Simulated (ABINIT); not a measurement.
# V (Im-3m) in ABINIT: a series of runs

Aim: see how the results for V move with the level of theory and the settings. Levels: LDA, SOGGA, LDA-PZ. Tasks: equation of state, band structure.

Everything below comes from runs of ABINIT 10.8.3 (patched build). Logs are shortened: lines on timing, memory, paths and dates and some standing lists are left out, and cuts for length are marked. The log counts tension as positive stress, the text compression.

## (1) The structure

The structure is cubic, space group Im-3m (No. 229). Conventional cell: a = 3.029 Å, b = 3.029 Å, c = 3.029 Å, α = 90.00°, β = 90.00°, γ = 90.00°. Around V (site symmetry m-3m) lie 8 V at 2.62 Å.

## (2) Equation of state, LDA, collinear spin, ferromagnetic start

run.abi reads:

```
# Datasets: one volume each
ndtset 7
getwfk -1
scalecart1 3*0.9795861087
scalecart2 3*0.9864848297
scalecart3 3*0.9932883884
scalecart4 3*1.0000000000
scalecart5 3*1.0066227096
scalecart6 3*1.0131594038
scalecart7 3*1.0196128224

# Pseudopotentials
pp_dirpath "./"
pseudos "V.LDA_PW-JTH.xml"

# Structure
acell 3*1.0 Angstrom
rprim
    -1.5143500000     1.5143500000     1.5143500000
     1.5143500000    -1.5143500000     1.5143500000
     1.5143500000     1.5143500000    -1.5143500000
ntypat 1
znucl 23
natom 1
typat 1
xred
     0.0000000000     0.0000000000     0.0000000000

# Plane-wave basis
ecut 10.0
pawecutdg 20.0

# k points
kptopt 1
ngkpt 12 12 12
nshiftk 1
shiftk 0.0 0.0 0.0

# Exchange and correlation
ixc 7

# Bands and occupations
nband 11
occopt 3
tsmear 0.00183747

# Spin
nsppol 2
spinat
     0.0000000000     0.0000000000     2.0000000000

# SCF cycle
nstep 100
tolvrs 1.0e-9

# Output
iomode 3
prtwf 1
prtden 0
prteig 0
prtebands 0
enunit 1
```

Potentials or basis: JTH PAW LDA v2.0.

Run with:

```
> abinit run.abi > log 2>&1
```

run.abo:

```text
.Version 10.8.3 of ABINIT
 DATASET    1 : space group Im -3 m (#229); Bravais cI (body-center cubic)
================================================================================
 Values of the parameters that define the memory need for DATASET  1.
     intxc =       0    ionmov =       0      iscf =      17    lmnmax =      18
     lnmax =       6     mgfft =      15  mpssoang =       3    mqgrid =    3001
     natom =       1  nloc_mem =       2    nspden =       2   nspinor =       1
    nsppol =       2      nsym =      48    n1xccc =       1    ntypat =       1
    occopt =       3   xclevel =       1
       mpw =         140          nfft =        3375          nkpt =          72
 PAW method is used; the additional fine FFT grid is defined by:
   mgfftf=        20    nfftf =      8000
================================================================================
================================================================================
[... 71 lines left out ...]
 DATASET    7 : space group Im -3 m (#229); Bravais cI (body-center cubic)
================================================================================
 Values of the parameters that define the memory need for DATASET  7.
     intxc =       0    ionmov =       0      iscf =      17    lmnmax =      18
     lnmax =       6     mgfft =      16  mpssoang =       3    mqgrid =    3001
     natom =       1  nloc_mem =       2    nspden =       2   nspinor =       1
    nsppol =       2      nsym =      48    n1xccc =       1    ntypat =       1
    occopt =       3   xclevel =       1
       mpw =         160          nfft =        4096          nkpt =          72
 PAW method is used; the additional fine FFT grid is defined by:
   mgfftf=        24    nfftf =     13824
================================================================================
================================================================================

--------------------------------------------------------------------------------
------------- Echo of variables that govern the present computation ------------
--------------------------------------------------------------------------------
 -outvars: echo values of preprocessed input variables --------
            acell      1.8897261259E+00  1.8897261259E+00  1.8897261259E+00 Bohr
              amu      5.09415000E+01
             ecut      1.00000000E+01 Hartree
           enunit           1
           getwfk          -1
                       outvar_i_n : Printing only first  50 k-points.
              ixc           7
           jdtset        1    2    3    4    5    6    7
                       outvar_i_n : Printing only first  50 k-points.
         kptrlatt       12    0    0      0   12    0      0    0   12
          kptrlen1     5.82652508E+01
          kptrlen2     5.86755830E+01
          kptrlen3     5.90802550E+01
          kptrlen4     5.94794580E+01
          kptrlen5     5.98733732E+01
          kptrlen6     6.02621722E+01
          kptrlen7     6.06460181E+01
            natom           1
            nband          11
           ndtset           7
            ngfft1         15      15      15
            ngfft2         15      15      15
            ngfft3         15      15      15
            ngfft4         16      16      16
            ngfft5         16      16      16
            ngfft6         16      16      16
            ngfft7         16      16      16
          ngfftdg1         20      20      20
          ngfftdg2         20      20      20
          ngfftdg3         20      20      20
          ngfftdg4         20      20      20
          ngfftdg5         24      24      24
          ngfftdg6         24      24      24
          ngfftdg7         24      24      24
             nkpt          72
           nspden           2
           nsppol           2
            nstep         100
             nsym          48
           ntypat           1
                       prtocc : prtvol=0, do not print more k-points.
                       1.000000  1.000000  1.000000  1.000000  1.000000  1.000000
                       1.000000  0.000000  0.000000  0.000000  0.000000
                       1.000000  1.000000  1.000000  1.000000  1.000000  1.000000
                       1.000000  0.000000  0.000000  0.000000  0.000000
                       1.000000  1.000000  1.000000  1.000000  1.000000  1.000000
                       1.000000  0.000000  0.000000  0.000000  0.000000
                       1.000000  1.000000  1.000000  1.000000  1.000000  1.000000
                       1.000000  0.000000  0.000000  0.000000  0.000000
                       1.000000  1.000000  1.000000  1.000000  1.000000  1.000000
                       1.000000  0.000000  0.000000  0.000000  0.000000
                       1.000000  1.000000  1.000000  1.000000  1.000000  1.000000
                       1.000000  0.000000  0.000000  0.000000  0.000000
                       1.000000  1.000000  1.000000  1.000000  1.000000  1.000000
                       1.000000  0.000000  0.000000  0.000000  0.000000
                       1.000000  1.000000  1.000000  1.000000  1.000000  1.000000
                       1.000000  0.000000  0.000000  0.000000  0.000000
                       1.000000  1.000000  1.000000  1.000000  1.000000  1.000000
[... 68 lines left out ...]
                       0.000000  0.000000  0.000000  0.000000  0.000000
                       1.000000  1.000000  1.000000  1.000000  1.000000  1.000000
                       0.000000  0.000000  0.000000  0.000000  0.000000
                       1.000000  1.000000  1.000000  1.000000  1.000000  1.000000
                       0.000000  0.000000  0.000000  0.000000  0.000000
                       1.000000  1.000000  1.000000  1.000000  1.000000  1.000000
                       0.000000  0.000000  0.000000  0.000000  0.000000
                       1.000000  1.000000  1.000000  1.000000  1.000000  1.000000
                       0.000000  0.000000  0.000000  0.000000  0.000000
                       1.000000  1.000000  1.000000  1.000000  1.000000  1.000000
                       0.000000  0.000000  0.000000  0.000000  0.000000
                       1.000000  1.000000  1.000000  1.000000  1.000000  1.000000
                       0.000000  0.000000  0.000000  0.000000  0.000000
                       1.000000  1.000000  1.000000  1.000000  1.000000  1.000000
                       0.000000  0.000000  0.000000  0.000000  0.000000
                       prtocc : prtvol=0, do not print more k-points.
           occopt           3
        pawecutdg      2.00000000E+01 Hartree
           prtden           0
        prtebands           0
           prteig           0
            rprim1    -1.4834362237E+00  1.4834362237E+00  1.4834362237E+00
                       1.4834362237E+00 -1.4834362237E+00  1.4834362237E+00
                       1.4834362237E+00  1.4834362237E+00 -1.4834362237E+00
            rprim2    -1.4938833019E+00  1.4938833019E+00  1.4938833019E+00
                       1.4938833019E+00 -1.4938833019E+00  1.4938833019E+00
                       1.4938833019E+00  1.4938833019E+00 -1.4938833019E+00
            rprim3    -1.5041862710E+00  1.5041862710E+00  1.5041862710E+00
                       1.5041862710E+00 -1.5041862710E+00  1.5041862710E+00
                       1.5041862710E+00  1.5041862710E+00 -1.5041862710E+00
            rprim4    -1.5143500000E+00  1.5143500000E+00  1.5143500000E+00
                       1.5143500000E+00 -1.5143500000E+00  1.5143500000E+00
                       1.5143500000E+00  1.5143500000E+00 -1.5143500000E+00
            rprim5    -1.5243791003E+00  1.5243791003E+00  1.5243791003E+00
                       1.5243791003E+00 -1.5243791003E+00  1.5243791003E+00
                       1.5243791003E+00  1.5243791003E+00 -1.5243791003E+00
            rprim6    -1.5342779431E+00  1.5342779431E+00  1.5342779431E+00
                       1.5342779431E+00 -1.5342779431E+00  1.5342779431E+00
                       1.5342779431E+00  1.5342779431E+00 -1.5342779431E+00
            rprim7    -1.5440506776E+00  1.5440506776E+00  1.5440506776E+00
                       1.5440506776E+00 -1.5440506776E+00  1.5440506776E+00
                       1.5440506776E+00  1.5440506776E+00 -1.5440506776E+00
          spgroup         229
           spinat      0.0000000000E+00  0.0000000000E+00  2.0000000000E+00
           tolvrs      1.00000000E-09
           tsmear      1.83747000E-03 Hartree
            typat      1
           useylm           1
                       outvars : Printing only first  50 k-points.
            znucl       23.00000

================================================================================

 chkinp: Checking input parameters for consistency, jdtset=   1.

 chkinp: Checking input parameters for consistency, jdtset=   2.
[... 40 lines left out ...]
 getcut: wavevector=  0.0000  0.0000  0.0000  ngfft=  20  20  20
         ecut(hartree)=     20.000   => boxcut(ratio)=   2.05118

--- Pseudopotential description ------------------------------------------------
- pspini: atom type   1  psp file is ./V.LDA_PW-JTH.xml
 Pseudopotential format is: paw10
 basis_size (lnmax)=  6 (lmn_size= 18), orbitals=   0   0   1   1   2   2
 Spheres core radius: rc_sph= 2.21062609
 Shapefunction is BESSEL type: shapef(r,l)=aa(1,l)*jl(q(1,l)*r)+aa(2,l)*jl(q(2,l)*r)
 Radius for shape functions =  2.01138968
 Compensation charge density is not taken into account in XC energy/potential

   2.82153665E+02                                ecore*ucvol(ha*bohr**3)
--------------------------------------------------------------------------------

================================================================================

--- !BeginCycle
iteration_state: {dtset: 1, }
solver: {iscf: 17, nstep: 100, nline: 4, wfoptalg: 10, }
tolerances: {tolvrs: 1.00E-09, }
...
[... 1282 lines left out ...]
-Cartesian components of stress tensor (GPa)         [Pressure= -3.1884E+01 GPa]
- sigma(1 1)=  3.18844473E+01  sigma(3 2)=  0.00000000E+00
- sigma(2 2)=  3.18844473E+01  sigma(3 1)=  0.00000000E+00
- sigma(3 3)=  3.18844473E+01  sigma(2 1)=  0.00000000E+00

== END DATASET(S) ==============================================================
================================================================================

 -outvars: echo values of variables after computation  --------
            acell      1.8897261259E+00  1.8897261259E+00  1.8897261259E+00 Bohr
           etotal1    -7.2164156038E+01
           etotal2    -7.2163557673E+01
           etotal3    -7.2162763943E+01
           etotal4    -7.2161727155E+01
           etotal5    -7.2160581777E+01
           etotal6    -7.2159229731E+01
           etotal7    -7.2157766616E+01
            fcart1    -0.0000000000E+00 -0.0000000000E+00 -0.0000000000E+00
            fcart2    -0.0000000000E+00 -0.0000000000E+00 -0.0000000000E+00
            fcart3    -0.0000000000E+00 -0.0000000000E+00 -0.0000000000E+00
            fcart4    -0.0000000000E+00 -0.0000000000E+00 -0.0000000000E+00
            fcart5    -0.0000000000E+00 -0.0000000000E+00 -0.0000000000E+00
            fcart6    -0.0000000000E+00 -0.0000000000E+00 -0.0000000000E+00
            fcart7    -0.0000000000E+00 -0.0000000000E+00 -0.0000000000E+00
            rprim1    -1.4834362237E+00  1.4834362237E+00  1.4834362237E+00
                       1.4834362237E+00 -1.4834362237E+00  1.4834362237E+00
                       1.4834362237E+00  1.4834362237E+00 -1.4834362237E+00
[... 17 lines left out ...]
                       1.5440506776E+00  1.5440506776E+00 -1.5440506776E+00
           strten1     5.5639232474E-04  5.5639232474E-04  5.5639232474E-04
                       0.0000000000E+00  0.0000000000E+00  0.0000000000E+00
           strten2     6.6864445113E-04  6.6864445113E-04  6.6864445113E-04
                       0.0000000000E+00  0.0000000000E+00  0.0000000000E+00
           strten3     7.6812066713E-04  7.6812066713E-04  7.6812066713E-04
                       0.0000000000E+00  0.0000000000E+00  0.0000000000E+00
           strten4     8.6279680620E-04  8.6279680620E-04  8.6279680620E-04
                       0.0000000000E+00  0.0000000000E+00  0.0000000000E+00
           strten5     9.4354348807E-04  9.4354348807E-04  9.4354348807E-04
                       0.0000000000E+00  0.0000000000E+00  0.0000000000E+00
           strten6     1.0188814573E-03  1.0188814573E-03  1.0188814573E-03
                       0.0000000000E+00  0.0000000000E+00  0.0000000000E+00
           strten7     1.0837303371E-03  1.0837303371E-03  1.0837303371E-03
                       0.0000000000E+00  0.0000000000E+00  0.0000000000E+00
 Calculation completed.
```

Wall time 32 s (1 thread of Arm Neoverse V2, shared host); peak memory 0.11 GiB.

What came out:

```
Equilibrium volume : 12.57 Å³/atom (rough: see the caveat)
Bulk modulus       : 212 GPa (rough)
```

Energy against volume, from the lowest point:
```csv
volume (Å³/atom),energy (meV/atom)
13.058,0.00
13.336,16.28
13.613,37.88
13.891,66.09
14.169,97.26
14.447,134.05
14.725,173.87
```

Caveat: the cutoff is too short for stress, so the log's stress isn't used; pressures at fixed basis lie under the slope of the energies; the minimum lies near or beyond the end of the volumes run.

## (3) Band structure, SOGGA, collinear spin, ferromagnetic start

run.abi reads:

```
ndtset 2

pp_dirpath "./"
pseudos "V.GGA_PBE-JTH.xml"

acell 4.9566214992 4.9566214992 4.9566214992
rprim
    -0.5773502692     0.5773502692     0.5773502692
     0.5773502692    -0.5773502692     0.5773502692
     0.5773502692     0.5773502692    -0.5773502692
ntypat 1
znucl 23
natom 1
typat 1
xred
     0.0000000000     0.0000000000     0.0000000000

ecut 15.0
pawecutdg 30.0

ixc -150130

occopt 3
tsmear 0.00183747

nsppol 2
spinat
     0.0000000000     0.0000000000     2.0000000000

nstep 100

iomode 3
prtwf 0
prteig 0
prtebands 0
enunit 1
prtden1 1

kptopt1 1
ngkpt1 12 12 12
nshiftk1 1
shiftk1 0.0 0.0 0.0
nband1 11
tolvrs1 1.0e-9

iscf2 -2
getden2 1
nband2 15
nbdbuf2 2
tolwfr2 1.0e-12
kptopt2 -5
ndivsm2 8
prteig2 1
kptbounds2
     0.0000000000     0.0000000000     0.0000000000
     0.5000000000    -0.5000000000     0.5000000000
     0.0000000000     0.0000000000     0.5000000000
     0.0000000000     0.0000000000     0.0000000000
     0.2500000000     0.2500000000     0.2500000000
     0.5000000000    -0.5000000000     0.5000000000
```

Potentials or basis: JTH PAW PBE v2.0.

Run with:

```
> abinit run.abi > log 2>&1
```

Wall time 22 s (1 thread of Arm Neoverse V2, shared host); peak memory 0.11 GiB.

The run converged. Its results:

```yaml
Free_energy: -1958.1388 eV
Pressure: -12.0 GPa
Band_gap_on_the_k_mesh: none (metal or under the smearing width)
Net_moment: 0.00 μB per cell
Valence_electrons_inside_the_program's_atomic_spheres: V 11.20 (radii [1.1698] Å)
```

Levels at the corners of the path, in eV from the Fermi level:
Spin up:
```tsv
point	band 4	band 5	band 6	band 7	band 8	band 9
Γ	-36.96	-6.59	0.43	0.43	0.43	2.35
H	-37.53	-2.87	-2.87	3.63	3.63	3.63
N	-36.96	-3.09	-1.05	1.48	2.36	2.70
Γ	-36.96	-6.59	0.43	0.43	0.43	2.35
P	-37.37	-1.09	-1.09	-1.09	2.76	2.76
H	-37.53	-2.87	-2.87	3.63	3.63	3.63
```
Spin down:
| point | band 4 | band 5 | band 6 | band 7 | band 8 | band 9 |
| --- | --- | --- | --- | --- | --- | --- |
| Γ | -36.96 | -6.59 | 0.43 | 0.43 | 0.43 | 2.35 |
| H | -37.53 | -2.87 | -2.87 | 3.63 | 3.63 | 3.63 |
| N | -36.96 | -3.09 | -1.05 | 1.48 | 2.36 | 2.70 |
| Γ | -36.96 | -6.59 | 0.43 | 0.43 | 0.43 | 2.35 |
| P | -37.37 | -1.09 | -1.09 | -1.09 | 2.76 | 2.76 |
| H | -37.53 | -2.87 | -2.87 | 3.63 | 3.63 | 3.63 |

Caveat: the PAW data sets were made with another functional, which shifts forces and pressure a little.

## (4) Band structure, LDA-PZ, collinear spin, ferromagnetic start

Changes to run.abi since step 3:

```diff
@@ -1,6 +1,9 @@
+# Datasets: ground state, then fixed potential
 ndtset 2
 
+# Pseudopotentials
 pp_dirpath "./"
-pseudos "V.GGA_PBE-JTH.xml"
+pseudos "V.LDA_PW-JTH.xml"
 
+# Structure
 acell 4.9566214992 4.9566214992 4.9566214992
@@ -17,2 +20,3 @@
 
+# Plane-wave basis
 ecut 15.0
@@ -20,7 +24,10 @@
 
-ixc -150130
+# Exchange and correlation
+ixc -1009
 
+# Bands and occupations
 occopt 3
-tsmear 0.00183747
+tsmear 0.05 eV
 
+# Spin
 nsppol 2
@@ -29,4 +36,6 @@
 
+# SCF cycle
 nstep 100
 
+# Output
 iomode 3
@@ -38,2 +47,3 @@
 
+# Dataset 1
 kptopt1 1
@@ -45,2 +55,3 @@
 
+# Dataset 2: bands along G-H-N-G-P-H
 iscf2 -2
@@ -51,4 +62,5 @@
 kptopt2 -5
-ndivsm2 8
+ndivsm2 6
 prteig2 1
+prtvol2 -3
 kptbounds2
```

Potentials or basis: JTH PAW LDA v2.0.

Run with:

```
> abinit run.abi > log 2>&1
```

Run time: 13 s. Hardware: 1 thread of Arm Neoverse V2, shared host; peak memory 0.11 GiB.

The run converged. Its results:

```
Free energy                                           : -1963.6118 eV
Pressure                                              : -17.0 GPa
Band gap on the k mesh                                : none (metal or under the smearing width)
Net moment                                            : 0.00 μB per cell
Valence electrons inside the program's atomic spheres : V 11.23 (radii [1.1698] Å)
```

Levels at the corners of the path, in eV from the Fermi level:
Spin up:
```csv
point,band 3,band 4,band 5,band 6,band 7,band 8,band 9,band 10
Γ,-36.78,-36.78,-6.47,0.39,0.39,0.39,2.31,2.31
H,-37.35,-37.35,-2.86,-2.86,3.60,3.60,3.60,9.92
N,-37.04,-36.78,-3.06,-1.08,1.63,2.31,2.65,3.98
Γ,-36.78,-36.78,-6.47,0.39,0.39,0.39,2.31,2.31
P,-37.19,-37.19,-1.06,-1.06,-1.06,2.71,2.71,10.16
H,-37.35,-37.35,-2.86,-2.86,3.60,3.60,3.60,9.92
```
Spin down:
| point | band 2 | band 3 | band 4 | band 5 | band 6 | band 7 | band 8 | band 9 | band 10 | band 11 |
| --- | --- | --- | --- | --- | --- | --- | --- | --- | --- | --- |
| Γ | -36.78 | -36.78 | -36.78 | -6.47 | 0.39 | 0.39 | 0.39 | 2.31 | 2.31 | 20.41 |
| H | -37.35 | -37.35 | -37.35 | -2.86 | -2.86 | 3.60 | 3.60 | 3.60 | 9.92 | 9.92 |
| N | -37.62 | -37.04 | -36.78 | -3.06 | -1.08 | 1.63 | 2.31 | 2.65 | 3.98 | 9.80 |
| Γ | -36.78 | -36.78 | -36.78 | -6.47 | 0.39 | 0.39 | 0.39 | 2.31 | 2.31 | 20.41 |
| P | -37.19 | -37.19 | -37.19 | -1.06 | -1.06 | -1.06 | 2.71 | 2.71 | 10.16 | 10.16 |
| H | -37.35 | -37.35 | -37.35 | -2.86 | -2.86 | 3.60 | 3.60 | 3.60 | 9.92 | 9.92 |

Caveat: so large a pressure means that the cell lies far from this level's equilibrium, or that cutoff or potentials fall short.

## (5) Overview

```tsv
task	level	potentials or basis	cutoff (eV)	fine-grid cutoff	gap on the mesh (eV)	pressure (GPa)	moment (μB)
equation of state	LDA	JTH PAW LDA v2.0	272	544.228 eV	-	-	-
band structure	SOGGA	JTH PAW PBE v2.0	408	816.342 eV	none	-12.0	0.00
band structure	LDA-PZ	JTH PAW LDA v2.0	408	816.342 eV	none	-17.0	0.00
```

Alike in all rows: spin collinear, ferromagnetic start; cell as given; k mesh 12 × 12 × 12; smearing fermi-dirac 0.05 eV.

Caveats: pressures at fixed basis lie under the slope of the energies (some runs); the minimum lies near or beyond the end of the volumes run (some runs); the PAW data sets were made with another functional, which shifts forces and pressure a little (some runs); so large a pressure means that the cell lies far from this level's equilibrium, or that cutoff or potentials fall short (some runs).

Total energies depend on the potentials used, so only differences within one code and one set of settings carry meaning.
